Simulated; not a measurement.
A 4-atom cell of BaSrO₂ (P4/mmm) from a materials database at its r2SCAN geometry, in a plane-wave code. The base run uses HSE06 on a modest mesh; each further run changes one setting, sensibly or not. Doubtful ones may also carry a cap on iterations. All numbers are computed, and spin polarisation is off unless an edit sets a moment.

Base input:
```yaml
crystal:
  lattice:
    - [3.7995849938, 0.0, 0.0]
    - [0.0, 3.7995849938, 0.0]
    - [0.0, 0.0, 5.3684117454]
  atoms:
    - { symbol: Ba, position: [0.5, 0.5, 0.5] }
    - { symbol: Sr, position: [0.0, 0.0, 0.0] }
    - { symbol: O, position: [0.5, 0.5, 0.0] }
    - { symbol: O, position: [0.0, 0.0, 0.5] }
kpoints:
  mp_grid: { grid: [4, 4, 2] }
hamiltonian:
  xc: hse06
scf:
  occupations: { method: fixed }
  n_extra_bands: 5
output:
  forces: true
  stress: true
  eigenvalues: true
  write_density: true
  write_potential: true
  elf: true
  volumetric_format: npy
```

Base results:
```
Basis set: ecut = 420 eV, 1489 PW (Γ)
Symmetry: 16 space group operations
Space group: P4/mmm (ITA 123)
k-points: 12 of 32
Exchange kernel: α = 0.2500, screened, ω = 0.2079 Å⁻¹, Wigner–Seitz truncation, v(0) = 997.0782 eV·Å³, q-mesh 4×4×2
hybrid SCF converged: 2 outer / 11 inner (+3 warm-up)
Free energy (F): -10640.822066 eV
Fermi energy:    7.552241 eV
--- Stress (GPa, compression-positive) ---
       -0.488310       0.000000       0.000000
        0.000000      -0.488310       0.000000
        0.000000       0.000000       0.593299
  P = ⅓ Tr σ = -0.1278 GPa (-1.278 kbar)
```
The gap over this mesh is 3.573 eV.

Command: `dft run input.yaml --threads 4 --pin off --max-ram 4608MiB --backend cpu --events-out ev --progress --plain --runs-dir out`. It took 18 s on 4 threads of Arm Neoverse N1 (shared host), load about 0.8 per core; peak host memory 1 GiB.

Problem. These lines are set or replaced. What follows?
```yaml
hamiltonian:
  xc:
    exchange: pbe
    correlation: pbe
    exx: { coeff: 0.75, omega: 0.2078 }
```

Solution. That is 75 % exact exchange, screened with ω = 0.2078 1/Å, against HSE06's 25 % screened at 0.208 1/Å. The mean stress moves by -3.5 GPa and the gap on the mesh by +2.941 eV (to 6.514). Totals of different functionals aren't comparable. The program warns that on this mesh the truncation of the exchange isn't bounded, so part of the change can be an error of the mesh.
```
Exchange kernel: α = 0.7500, screened, ω = 0.2078 Å⁻¹, Wigner–Seitz truncation, v(0) = 997.6703 eV·Å³, q-mesh 4×4×2
hybrid SCF converged: 3 outer / 20 inner (+4 warm-up)
Free energy (F): -10655.277118 eV
Fermi energy:    5.365571 eV
--- Stress (GPa, compression-positive) ---
       -3.974802       0.000000       0.000000
        0.000000      -3.974802       0.000000
        0.000000       0.000000      -3.044919
  P = ⅓ Tr σ = -3.6648 GPa (-36.648 kbar)
```

Problem. Predict the outcome of this edit.
```yaml
hamiltonian:
  xc: { exchange: pbe, correlation: pbe, exx: { coeff: 0.5 } }
```

Solution. That is 50 % exact exchange, at all ranges, against HSE06's 25 % screened at 0.208 1/Å. The mean stress moves by -1.9 GPa and the gap on the mesh by +2.914 eV (to 6.487). Totals of different functionals aren't comparable.
Lines that differ from the base's log, and the results:
```
hybrid SCF converged: 3 outer / 17 inner (+3 warm-up)
Free energy (F): -10645.881852 eV
Fermi energy:    5.700055 eV
--- Stress (GPa, compression-positive) ---
       -2.306389       0.000000       0.000000
        0.000000      -2.306389       0.000000
        0.000000       0.000000      -1.326079
  P = ⅓ Tr σ = -1.9796 GPa (-19.796 kbar)
--- Band table (eV; the first three rows and the last of 12) ---
  k-point 0: bands = […, 4.8078, 4.8702, 4.8702, 5.2572, 5.2572, 5.2803, 12.1868, 13.1133, 15.3825, 15.3825, …]
  k-point 1: bands = […, 3.5971, 3.9527, 4.7543, 4.7543, 5.1849, 5.1849, 13.1169, 13.5739, 14.7981, 15.6602, …]
  k-point 2: bands = […, 3.9932, 4.3641, 4.3832, 4.5420, 4.6433, 5.2274, 13.7202, 14.6413, 14.7914, 15.9330, …]
  k-point 11: bands = […, 3.7963, 3.9052, 4.3032, 4.3032, 5.6352, 5.6352, 14.8741, 14.8741, 15.2658, 15.2658, …]
```

Problem. What happens with this change?
```yaml
hamiltonian:
  xc: { exchange: pbe, correlation: pbe, exx: { coeff: 0.1, omega: 0.5 } }
```

Solution. That is 10 % exact exchange, screened with ω = 0.5 1/Å, against HSE06's 25 % screened at 0.208 1/Å. The mean stress moves by +1.2 GPa and the gap on the mesh by -1.063 eV (to 2.510). Totals of different functionals aren't comparable.
```
Exchange kernel: α = 0.1000, screened, ω = 0.5000 Å⁻¹, Wigner–Seitz truncation, v(0) = 180.9485 eV·Å³, q-mesh 4×4×2
hybrid SCF converged: 2 outer / 9 inner (+3 warm-up)
Free energy (F): -10636.459525 eV
Fermi energy:    8.306673 eV
--- Stress (GPa, compression-positive) ---
        0.712441       0.000000       0.000000
        0.000000       0.712441       0.000000
        0.000000       0.000000       1.861024
  P = ⅓ Tr σ = 1.0953 GPa (10.953 kbar)
```

Problem. Predict the outcome of this edit.
```yaml
scf:
  occupations: { method: methfessel_paxton, width: 0.05 }
```

Solution. Energy, stress and gap stay within 1 meV an atom, 0.1 GPa and 0.005 eV of the base. The width is small against the gap, so it doesn't matter.
```
exact exchange: scf.exx.singularity resolves to wigner_seitz, which cuts the screened interaction at the faces of the exchange supercell's Wigner-Seitz cell, so that each pair interacts once, at the shortest of its separations (the periodic images that this […]
```

Spin-orbit coupling is left out.

The program warns that its thresholds are loose for a hybrid's stress.

The meshes of the hybrids are coarse, so their gaps aren't converged to the digits shown.
